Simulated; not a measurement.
Here is a calculation.

The input input.yaml:

```yaml
crystal:
  lattice:
    - [4.09707926, 0.0, 0.0]
    - [0.0, 4.09707926, 0.0]
    - [0.0, 0.0, 8.78583658]
  atoms:
    - { symbol: Te, position: [0.0, 0.5, 0.38058654] }
    - { symbol: Te, position: [0.5, 0.0, 0.61941346] }
    - { symbol: Sn, position: [0.5, 0.5, 0.0] }
    - { symbol: Sn, position: [0.0, 0.0, 0.0] }
    - { symbol: Zr, position: [0.0, 0.5, 0.73643463] }
    - { symbol: Zr, position: [0.5, 0.0, 0.26356537] }
hamiltonian:
  xc: lda
  pseudopotentials: { kind: paw }
kpoints:
  mp_grid: { grid: [5, 5, 3] }
scf:
  occupations: { method: fermi_dirac, width: 0.05 }
output:
  forces: true
  stress: true
  eigenvalues: true
  write_density: true
  write_potential: true
  elf: true
  volumetric_format: npy
relax:
  f_tol: 0.01
  max_steps: 40
  cell: { stress_tol: 0.05 }
```

Potentials or basis: built-in PAW.

The run is started by

```console
$ dft run input.yaml --threads 2 --pin off --max-ram 5632MiB --backend cpu --events-out ev --progress --plain --runs-dir out
```

(1) What does it give for the space group after relaxing (to 0.05 Å)?

(2) What does it give for the band gap on the k mesh?

(3) Predict the relaxed cell.

(4) Estimate the relaxed volume.

Results:

(1) P4/nmm (No. 129).

(2) none (metal or under the smearing width).

(3) a = 4.010 Å, b = 4.010 Å, c = 8.622 Å, α = 90.00°, β = 90.00°, γ = 90.00°.

(4) 23.11 Å³/atom.

Caveat: the PAW data sets come from PBE, with cores solved anew for the run's functional, which leaves a small shift of forces and pressure.

Timing: the LDA cell relaxation behind this (6 atoms in its input) took 27 s on 2 threads of Arm Neoverse V1, with a peak memory of 0.48 GiB. The host was shared, so the time is rough. The program was a development build.
